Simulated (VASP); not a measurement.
# WO3 (Pm-3m) in VASP: further runs, part 2 of 2

VASP 6.6.1. Earlier steps stand in the parts before.

## (4) Optical spectrum, PBE

INCAR

```
SYSTEM = WO3
  ALGO = Normal
  CSHIFT = 0.1
  EDIFF = 1E-6
  ENCUT = 520
  GGA = PE
  ISIF = 2
  ISMEAR = 0
  LASPH = .TRUE.
  LCHARG = .FALSE.
  LOPTICS = .TRUE.
  LREAL = .FALSE.
  LWAVE = .FALSE.
  NBANDS = 48
  NEDOS = 2000
  NELM = 100
  PREC = Accurate
  SIGMA = 0.02
```

KPOINTS

```
k-points
0
G
  7 7 7
  0 0 0
```

POSCAR

```
WO3
1.0
    3.8062047500      0.0000000000      0.0000000000
    0.0000000000      3.8062047500      0.0000000000
    0.0000000000      0.0000000000      3.8062047500
W O
1 3
Direct
    0.0000000000      0.0000000000      0.0000000000
    0.5000000000      0.0000000000      0.0000000000
    0.0000000000      0.5000000000      0.0000000000
    0.0000000000      0.0000000000      0.5000000000
```

Potentials or basis: VASP PAW PBE potentials, release 64 (W_sv, O).

Command:

```sh
> cat potpaw_PBE.64/W_sv/POTCAR potpaw_PBE.64/O/POTCAR > POTCAR
> mpirun -np 1 vasp_std > vasp.out
```

OUTCAR:

```text
SYSTEM = WO3
   EDIFF = 1E-6
   ENCUT = 520
   GGA = PE
   ISIF = 2
   ISMEAR = 0
   LASPH = .TRUE.
   LREAL = .FALSE.
   NELM = 100
   PREC = Accurate

 ion  position               nearest neighbor table
   1  0.000  0.000  0.000-   2 1.90   3 1.90   4 1.90   4 1.90   3 1.90   2 1.90
   2  0.500  0.000  0.000-   1 1.90   1 1.90
   3  0.000  0.500  0.000-   1 1.90   1 1.90
   4  0.000  0.000  0.500-   1 1.90   1 1.90

  LATTYP: Found a simple cubic cell.
 ALAT       =     3.8062047500

  Lattice vectors:

 A1 = (   3.8062047500,   0.0000000000,   0.0000000000)
 A2 = (   0.0000000000,   3.8062047500,   0.0000000000)
 A3 = (   0.0000000000,   0.0000000000,   3.8062047500)

Analysis of symmetry for initial positions (statically):
=====================================================================
 Subroutine PRICEL returns:
 Original cell was already a primitive cell.

 Routine SETGRP: Setting up the symmetry group for a
 simple cubic supercell.

 Subroutine GETGRP returns: Found 48 space group operations
 (whereof 48 operations were pure point group operations)
 out of a pool of 48 trial point group operations.
[... 813 lines left out ...]
      1.90310      0.00000      0.00000         0.000000      0.000000      0.000000
      0.00000      1.90310      0.00000         0.000000      0.000000      0.000000
      0.00000      0.00000      1.90310         0.000000      0.000000      0.000000
 -----------------------------------------------------------------------------------
    total drift:                               -0.000000      0.000000     -0.000000

  FREE ENERGIE OF THE ION-ELECTRON SYSTEM (eV)
  ---------------------------------------------------
  free  energy   TOTEN  =       -36.3174428335 eV

  energy  without entropy=      -36.3174428335  energy(sigma->0) =      -36.31744283

 electrical conductivity sigma (Mega S m-1) (frequency dependency in vasprun.xml)
  --------------------------------------------------------------------------------------
       0.000       0.000       0.000
       0.000       0.000       0.000
       0.000      -0.000       0.000

  frequency dependent IMAGINARY DIELECTRIC FUNCTION (independent particle, no local field effects) density-density
     E(ev)      X         Y         Z        XY        YZ        ZX
  --------------------------------------------------------------------------------------------------------------
     0.00000     0.00000     0.00000     0.00000     0.00000     0.00000     0.00000
     1.37492     1.98664     1.98664     1.98664     0.00000     0.00000     0.00000
     2.74984     5.27976     5.27976     5.27976     0.00000     0.00000     0.00000
     4.12475     5.17150     5.17150     5.17150     0.00000     0.00000    -0.00000
     5.49967     4.15460     4.15460     4.15460     0.00000     0.00000     0.00000
     6.87459     1.04524     1.04524     1.04524     0.00000     0.00000     0.00000
[... 92 lines left out ...]
   134.74193     0.00005     0.00005     0.00005     0.00000     0.00000    -0.00000
   136.11684     0.00005     0.00005     0.00005     0.00000     0.00000    -0.00000

  frequency dependent      REAL DIELECTRIC FUNCTION (independent particle, no local field effects) density-density
     E(ev)        X           Y           Z          XY          YZ          ZX
  --------------------------------------------------------------------------------------------------------------
     0.00000    10.04451    10.04451    10.04451     0.00000     0.00000     0.00000
     1.37492    15.46690    15.46690    15.46690     0.00000     0.00000     0.00000
     2.74984    12.81890    12.81890    12.81890     0.00000     0.00000     0.00000
     4.12475     6.92683     6.92683     6.92683    -0.00000    -0.00000    -0.00000
     5.49967    -3.61149    -3.61149    -3.61149    -0.00000    -0.00000    -0.00000
     6.87459     0.52886     0.52886     0.52886    -0.00000    -0.00000    -0.00000
[... 92 lines left out ...]
   134.74193     0.96617     0.96617     0.96617    -0.00000    -0.00000    -0.00000
   136.11684     0.96689     0.96689     0.96689    -0.00000    -0.00000    -0.00000

  frequency dependent IMAGINARY DIELECTRIC FUNCTION (independent particle, no local field effects) current-current
     E(ev)      X         Y         Z        XY        YZ        ZX
  --------------------------------------------------------------------------------------------------------------
     0.00000    26.35323    26.35323    26.35323    -0.00000    -0.00000    -0.00000
     1.37492     4.10145     4.10145     4.10145    -0.00000    -0.00000    -0.00000
     2.74984     6.15548     6.15548     6.15548    -0.00000     0.00000    -0.00000
     4.12475     5.44608     5.44608     5.44608    -0.00000     0.00000     0.00000
     5.49967     3.98553     3.98553     3.98553     0.00000     0.00000    -0.00000
     6.87459     1.02966     1.02966     1.02966     0.00000    -0.00000     0.00000
[... 92 lines left out ...]
   134.74193     0.00000     0.00000     0.00000     0.00000     0.00000    -0.00000
   136.11684     0.00000     0.00000     0.00000     0.00000     0.00000    -0.00000

  frequency dependent      REAL DIELECTRIC FUNCTION (independent particle, no local field effects) current-current
     E(ev)        X           Y           Z          XY          YZ          ZX
  --------------------------------------------------------------------------------------------------------------
     0.00000     9.99694     9.99694     9.99694    -0.00000    -0.00000    -0.00000
     1.37492    15.19023    15.19023    15.19023    -0.00000    -0.00000    -0.00000
     2.74984    12.44223    12.44223    12.44223    -0.00000    -0.00000    -0.00000
     4.12475     6.66139     6.66139     6.66139    -0.00000    -0.00000     0.00000
     5.49967    -3.76056    -3.76056    -3.76056     0.00000     0.00000     0.00000
     6.87459     0.50110     0.50110     0.50110     0.00000     0.00000     0.00000
[... 92 lines left out ...]
   134.74193     0.96617     0.96617     0.96617     0.00000     0.00000     0.00000
   136.11684     0.96689     0.96689     0.96689     0.00000     0.00000     0.00000
```

OSZICAR:

```text
N       E                     dE             d eps       ncg     rms          rms(c)
DAV:   1     0.264322465802E+03    0.26432E+03   -0.13942E+04  1920   0.685E+02
DAV:   2    -0.278370089862E+02   -0.29216E+03   -0.27255E+03  2072   0.238E+02
DAV:   3    -0.456012744537E+02   -0.17764E+02   -0.17499E+02  2240   0.568E+01
DAV:   4    -0.457455476847E+02   -0.14427E+00   -0.14424E+00  2240   0.506E+00
DAV:   5    -0.457464633295E+02   -0.91564E-03   -0.91564E-03  2176   0.387E-01    0.475E+01
DAV:   6    -0.367990671282E+02    0.89474E+01   -0.92695E+00  2136   0.251E+01    0.998E+00
DAV:   7    -0.365019815851E+02    0.29709E+00   -0.14282E+00  2104   0.770E+00    0.124E+01
DAV:   8    -0.364482733613E+02    0.53708E-01   -0.24106E-01  2208   0.515E+00    0.585E+00
DAV:   9    -0.363197613935E+02    0.12851E+00   -0.43146E-02  2160   0.223E+00    0.998E-01
DAV:  10    -0.363176560340E+02    0.21054E-02   -0.69941E-03  2240   0.614E-01    0.732E-01
DAV:  11    -0.363174454839E+02    0.21055E-03   -0.92742E-04  2120   0.216E-01    0.643E-02
DAV:  12    -0.363174473375E+02   -0.18535E-05   -0.60154E-05  2160   0.610E-02    0.566E-02
DAV:  13    -0.363174426982E+02    0.46393E-05   -0.97634E-06  2168   0.245E-02    0.347E-03
DAV:  14    -0.363174428335E+02   -0.13536E-06   -0.95188E-07  2064   0.500E-03
   1 F= -.36317443E+02 E0= -.36317443E+02  d E =-.129954E-19
 imaginary and real dielectric function
```

Wall time 42 s (1 thread of Intel Xeon Platinum 8259CL at 2.50GHz (Skylake/Cascade Lake), shared host); peak memory 0.21 GiB.

What came out:

```yaml
Free_energy: -36.3174 eV
Pressure: 5.4 GPa
Band_gap_on_the_k_mesh: 0.69 eV, indirect (least direct gap 1.69 eV)
```

Levels at points of the mesh, in eV from the valence-band top:
```
           k point  band 13  band 14  band 15  band 16  band 17  band 18  band 19  band 20
(0.00, 0.00, 0.00)    -1.12    -1.00    -1.00    -1.00     0.69     0.69     0.69     5.67
```

Dielectric function (mean over the directions given):
```csv
energy (eV),real part,imaginary part
0.28,10.15,0.08
0.89,11.42,0.40
1.58,20.81,7.88
2.27,6.18,1.84
2.96,13.87,13.13
3.64,0.19,2.98
4.33,5.99,9.97
5.02,1.43,5.73
5.64,-2.16,2.34
6.32,0.40,0.89
7.01,1.26,0.70
7.70,3.12,2.79
8.39,2.04,1.83
9.07,-0.56,4.60
9.76,-0.24,2.99
10.38,1.61,2.27
11.07,0.18,3.71
11.76,-0.23,2.02
12.44,0.68,1.17
13.13,0.91,1.46
13.82,1.03,1.38
14.51,0.72,1.56
15.12,0.83,1.20
15.81,0.59,1.12
16.50,0.80,0.89
17.19,1.10,0.81
17.87,1.71,1.70
18.56,0.74,1.44
19.25,0.31,1.30
19.94,0.91,1.21
```

Caveat: spectra need much finer meshes, so this one isn't converged; independent-particle spectra lack excitons; spin-orbit coupling is left out, which moves the levels of the heavy elements; an odd mesh through Γ misses points on the zone boundary, where band edges often lie.

## (5) Overview

| task | level | potentials or basis | cell | k mesh | cutoff (eV) | ions in elastic constants | gap on the mesh (eV) |
| --- | --- | --- | --- | --- | --- | --- | --- |
| elastic constants | LDA | VASP PAW LDA potentials, release 64 (W_sv, O) | relaxed | 5 × 5 × 5 | 600 | relaxed | - |
| Born charges and dielectric tensor | PBE | VASP PAW PBE potentials, release 64 (W_sv, O) | as given | 7 × 7 × 7 | 520 | - | 0.69 |
| optical spectrum | PBE | VASP PAW PBE potentials, release 64 (W_sv, O) | as given | 7 × 7 × 7 | 520 | - | 0.69 |

Alike in all rows: no spin polarisation; smearing gaussian 0.02 eV.

Caveats: some modes are imaginary (some runs); spin-orbit coupling is left out, which moves the levels of the heavy elements (some runs); an odd mesh through Γ misses points on the zone boundary, where band edges often lie (some runs); the gap is small at this level, which inflates the dielectric constant (some runs); spectra need much finer meshes, so this one isn't converged (some runs); independent-particle spectra lack excitons (some runs).

Absolute energies hang on the potentials; compare differences alone.
